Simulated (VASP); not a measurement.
A run of VASP 6.6.1 is set up as follows.

Contents of INCAR:

```
SYSTEM = TiPt
PREC = Accurate ; ENCUT = 520
EDIFF = 1E-7 ; ISMEAR = 0
SIGMA = 0.1 ; LREAL = .False.
LASPH = .True. ; NELM = 100
ALGO = Normal ; ISIF = 2
LWAVE = .False. ; LCHARG = .True.
GGA = PE ; LELF = .True.
LVHAR = .True. ; NBANDS = 18
```

KPOINTS

```
Automatic mesh
0
Gamma
  6 6 6
  0 0 0
```

POSCAR

```
TiPt
1.0
    3.1896033400      0.0000000000      0.0000000000
    0.0000000000      3.1896033400      0.0000000000
    0.0000000000      0.0000000000      3.1896033400
Ti Pt
1 1
Direct
    0.5000000000      0.5000000000      0.5000000000
    0.0000000000      0.0000000000      0.0000000000
```

Potentials or basis: VASP PAW PBE potentials, release 64 (Ti_sv, Pt).

Run with:

```bash
$ cat potpaw_PBE.64/Ti_sv/POTCAR potpaw_PBE.64/Pt/POTCAR > POTCAR
$ mpirun -np 1 vasp_std > vasp.out
```

Problem. Estimate the pressure.

Solution. -2.4 GPa.

Problem. Estimate the band gap on the k mesh.

Solution. None (metal or under the smearing width).

Spin-orbit coupling is left out, which matters for the levels of Pt.

Time and hardware: the PBE single point behind this (2 atoms in its input) took 7.6 s of wall time on one MPI rank of Intel Xeon Platinum 8488C (Sapphire Rapids). The host was shared, so the time is rough.
